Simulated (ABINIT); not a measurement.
Runs of ABINIT 10.8.3 (patched build) on Li2O. It takes space group Fm-3m (No. 225, cubic). Conventional cell: a = 4.654 Å, b = 4.654 Å, c = 4.654 Å, α = 90.00°, β = 90.00°, γ = 90.00°. O (site symmetry m-3m) has 8 Li at 2.02 Å as nearest neighbours. Li (site symmetry -43m) is surrounded by 4 O at 2.02 Å. The cell comes from a database or a generator and needn't be the stable form of this composition.

```tsv
task	level	potentials or basis	k mesh	cutoff (eV)	fine-grid cutoff	gap on the mesh (eV)	pressure (GPa)	V0 of scaled cells (Å³/atom)	B0 (GPa)
band structure	PW91	JTH PAW PBE v2.0	10 × 10 × 10	626	1224.51 eV	(b)	(a)	-	-
equation of state	AM05	JTH PAW PBE v2.0	10 × 10 × 10	626	1224.51 eV	-	-	8.15	80
single point	LDA	JTH PAW LDA v2.0	8 × 8 × 8	626	1224.51 eV	4.75	-8.0	-	-
single point	r2SCAN	JTH PAW PBE v2.0	13 × 13 × 13	762	1360.57 eV	5.70	-4.1	-	-
band structure	HCTH407	JTH PAW PBE v2.0	10 × 10 × 10	626	1224.51 eV	5.62	(c)	-	-
band structure	rPW86PBE	JTH PAW PBE v2.0	10 × 10 × 10	626	1224.51 eV	5.07	-0.9	-	-
band structure	SOGGA	JTH PAW PBE v2.0	10 × 10 × 10	626	1224.51 eV	4.67	-4.2	-	-
single point	LDA	JTH PAW LDA v2.0	13 × 13 × 13	626	1224.51 eV	4.80	-8.0	-	-
equation of state	BLYP	JTH PAW PBE v2.0	10 × 10 × 10	626	1224.51 eV	-	-	8.39	79
equation of state	BP86	JTH PAW PBE v2.0	10 × 10 × 10	626	1224.51 eV	-	-	8.34	78
```

Alike in all rows: no spin polarisation; cell as given; smearing fermi-dirac 0.05 eV.

Question: Fill in the values left out.

Answer: (a) -1.9; (b) 4.97; (c) 1.8.

Caveats: the PAW data sets were made with another functional, which shifts forces and pressure a little (some runs); pressures at fixed basis lie under the slope of the energies (some runs); an odd mesh through Γ misses points on the zone boundary, where band edges often lie (some runs).

Runs at the PBE level aren't shown here.

Run times: 10 timed runs behind this (inputs of 3 atoms) took 8.9 s to 2 min of wall time each (median 57 s), on one thread of Arm Neoverse V1. Of these: LDA single point (2 runs), 8.9 to 25 s each; SOGGA band structure, 45 s; rPW86PBE band structure, 54 s; r2SCAN single point, 94 s; BP86 equation of state, 1.8 min; AM05 equation of state, 2 min. Launch command: `abinit run.abi > log 2>&1`. Each time covers all that its run computed. The hosts were shared with other jobs.
